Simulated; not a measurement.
## Settings compared: Al₂HgS₄

The input file (plane waves):

```yaml
crystal:
  lattice:
    - [0.0, 5.527885, 0.0]
    - [5.527885, 0.0, 0.0]
    - [2.763942, 2.763942, -5.167283]
  atoms:
    - { symbol: Al, position: [0.5, 0.5, 0.0] }
    - { symbol: Hg, position: [0.0, 0.0, 0.0] }
    - { symbol: Al, position: [0.75, 0.25, 0.5] }
    - { symbol: S, position: [0.397, 0.417, 0.726] }
    - { symbol: S, position: [0.583, 0.123, 0.274] }
    - { symbol: S, position: [0.877, 0.857, 0.726] }
    - { symbol: S, position: [0.143, 0.603, 0.274] }
  symmetry: { tolerance: 0.0003 }
kpoints:
  mp_grid: { grid: [4, 4, 4], shift: [0, 0, 0] }
magnetization:
  spin_polarized: false
scf:
  occupations: { method: fermi_dirac }
hamiltonian:
  pseudopotentials: { kind: paw }
  xc: pbe
basis:
  ecutwfc: 420
output:
  forces: true
  stress: true
  eigenvalues: true
```

Run with:

```bash
dft run input.yaml --threads 1 --pin off --max-ram 2560MiB --backend cpu --events-out ev --progress --plain --runs-dir out
```

Origin of the cell: a database entry, scaled a little.

The smearing width isn't typed, so it takes its default of 0.1 eV.

Output of this run (shortened):

```
Pseudopotentials: kind: paw
Pseudopotential: Al, paw, valence charge 3, recommended cutoff 420 eV (normal), Al.paw
Pseudopotential: Hg, paw, valence charge 20, recommended cutoff 420 eV (normal), Hg.paw
Pseudopotential: S, paw, valence charge 6, recommended cutoff 420 eV (normal), S.paw
Functional definition: PBE
  exchange = pbe_x(kappa = kappa, mu = beta*pi^2/3)
  correlation = pbe_c(beta = beta)
Crystal: 7 atoms, lattice volume = 157.899 Å³
Basis set: ecut = 420 eV, 3081 PW (Γ), exchange–correlation on 80×80×90 points (8 copies of the dense FFT grid, shifted against one another)
Bands: 32, of which v1, the nominal top of the filled ones, is band 25 counted from 1 (24 counted from 0)
Symmetry: 4 space group operations
Space group: I-4 (ITA 82), of the structure as read, at distance tolerance 1.6e-3 Å
[… 7 lines left out …]
Initial density: superposition of atomic densities (neutral atoms: chi_scale 0, normalization atom), corrected by the library's trained network
Functional: x = pbe(κ = 0.804, μ = 0.219515), c = pbe(β = 0.066725)
SCF iter   1: F=—  HF=-18502.351408 eV  Δρ=6.18e-4  dr2=3.25e-4
SCF iter   2: F=—  HF=-18502.352551 eV  Δρ=3.39e-4  dr2=9.62e-5
SCF iter   3: F=—  HF=-18502.352906 eV  Δρ=1.51e-4  dr2=1.70e-5
SCF iter   4: F=—  HF=-18502.352987 eV  Δρ=2.43e-5  dr2=1.12e-6
SCF iter   5: F=—  HF=-18502.352988 eV  Δρ=1.03e-5  dr2=2.21e-7
SCF iter   6: F=-18502.352988 eV  HF=-18502.352988 eV  Δρ=2.69e-6  dr2=1.48e-8
SCF 1 converged in 6 iterations: F = -18502.352988 eV  dr2 = 1.48e-8
SCF converged after 6 iterations
Free energy (F): -18502.352988 eV
Harris-Foulkes:  -18502.352988 eV  (|F-HF|=5.52e-9)
Internal energy: -18502.352980 eV  (E = F + TS)
E sigma→0 (E₀):  -18502.352984 eV
Entropy (-TS):   -0.000008 eV (-0.001 meV/atom)
Fermi energy:    6.163428 eV
--- Per-component energies (eV) ---
  E_band       = -553.570063
  E_kinetic    = 1074.658673
  E_local      = -4624.174536  (includes V_loc(G=0)·N_el)
  E_nonlocal   = 206.505147
  E_hartree    = 1962.298640
  E_xc         = -687.324729
  E_vxc        = -668.599082  (∫ρ·V_xc dr)
  E_paw        = -13279.572852  (= ΣΔE_a)
  E_vpaw       = -466.556970  (= ΣTr[D̂ρ^β])
  E_aug_tail   = 0.000945  (compensation charges beyond the density's cutoff)
  E_ewald      = -3154.744268
  E_smearing   = -0.000008  (= −TS)
  Σ components = -18502.352988   (vs F -18502.352988, Δ=0.00e0)
--- Forces (eV/Å), atoms counted from 1 ---
  atom   1  Al     0.000000    -0.000000     0.000000
  atom   2  Hg     0.000000    -0.000000     0.000000
  atom   3  Al     0.000000    -0.000000     0.000000
  atom   4  S     -0.320477     0.669504     0.255934
  atom   5  S      0.669504     0.320477    -0.255934
  atom   6  S      0.320477    -0.669504     0.255934
  atom   7  S     -0.669504    -0.320477    -0.255934
  max |Σ_I F_I| component: 2.22e-16 eV/Å
--- Stress (GPa, compression-positive) ---
       -0.976705      -0.000014       0.000000
        0.000014      -0.976705       0.000000
        0.000000       0.000000       0.033226
  P = ⅓ Tr σ = -0.6401 GPa (-6.401 kbar)
```

The same input was run again with these changes:

1. `scf.algorithm` default → density_mixing; `basis.ecutrho_ratio` default → 6; `crystal.symmetry` { tolerance: 0.0003 } → { detect: false }
2. `scf.occupations.width` default → 0.01
3. `hamiltonian.pseudopotentials` { kind: paw } → { kind: nc }
4. `basis.ecutwfc` 420 → "120 eV"; `scf.max_iter` default → 80

```
 run        end  SCF iterations  P (GPa)  max force component (eV/Å)  moment (μB)  ΔE(σ→0) (meV/atom)
base  converged               6    -0.64                       0.670            –                   0
   1  converged               6    -0.64                       0.670            –                0.00
   2  converged               6    -0.64                       0.670            –                0.00
   3  converged               8    -0.79                       0.653            –                   –
   4  converged              10     5.55                       1.129            –            23124.68
```

Energies are compared only where functional, datasets, charge and starting cell are the same.

Not properties of the system: run 4 (a cutoff far too low).

Caveats of the base run: no spin-orbit coupling, though heavy elements are present.

Run 3: the cutoff lies below the datasets' advice.
Run 4: the cutoff lies below the datasets' advice.

The base run ran for 5.4 s on 1 thread of Arm Neoverse V1 (shared host), peak memory 0.36 GiB, from the program's own first density.
